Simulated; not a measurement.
**Equation of state of LiCl**

```cif
data_structure
_symmetry_space_group_name_H-M 'Fm-3m'
_symmetry_Int_Tables_number 225
_cell_length_a 5.1295
_cell_length_b 5.1295
_cell_length_c 5.1295
_cell_angle_alpha 90.000
_cell_angle_beta 90.000
_cell_angle_gamma 90.000
_cell_volume 134.97
loop_
_atom_site_label
_atom_site_type_symbol
_atom_site_symmetry_multiplicity
_atom_site_Wyckoff_symbol
_atom_site_fract_x
_atom_site_fract_y
_atom_site_fract_z
_atom_site_occupancy
Li1 Li 4 a 0.00000 0.00000 0.00000 1
Cl1 Cl 4 b 0.50000 0.00000 0.00000 1
```

The runs use the primitive cell with vectors (0.000, 2.565, 2.565), (2.565, 0.000, 2.565), (2.565, 2.565, 0.000) Å, to which the k mesh refers.

The cell is COD entry 1011314, as deposited and not checked against the literature; nothing was relaxed. It is an old determination, and later ones may differ.

Methods: DFT, PBE, all-electron LAPW, scalar-relativistic; DFT, PBE, PAW with the program's default frozen-core files, scalar-relativistic.

For LAPW: a Γ-centred 9×9×9 k mesh, Fermi–Dirac smearing of 0.03 eV, basis error target 0.25 meV/atom, no spin polarisation. PAW takes a cutoff of 420 eV at this cell. The runs share mesh, smearing and spin set-up. Plane-wave (PAW) pressures include the program's estimate of the Pulay term.

The cell above is scaled evenly, with fractional coordinates and shape held.

Estimate the equilibrium volume and bulk modulus that all-electron LAPW gives for this fixed shape.

V0 = 17.08 Å³/atom, B0 = 32 GPa, B0′ = 4.3, from a third-order Birch–Murnaghan fit to these pressures:
| V/V(cell) | V (Å³/atom) | P, LAPW (GPa) | P, PAW (GPa) | gap on the k mesh, LAPW (eV) |
| --- | --- | --- | --- | --- |
| 0.9405 | 15.867 | 2.74 | 2.74 | 6.69 |
| 0.9700 | 16.365 | 1.49 | 1.49 | 6.50 |
| 1.0000 | 16.871 | 0.40 | 0.40 | 6.33 |
| 1.0300 | 17.377 | -0.53 | -0.53 | 6.16 |
| 1.0600 | 17.883 | -1.32 | -1.33 | 6.01 |

PAW's V0 lies -0.01 % from the all-electron value and its B0 0.2 %. Symmetry fixes shape and coordinates here, so this is the relaxed modulus.

Run times: 10 timed runs behind this (inputs of 2 atoms) took 1.2 to 7.6 s of wall time each (median 2.2 s), on one thread (processor not recorded). The program was a development build.
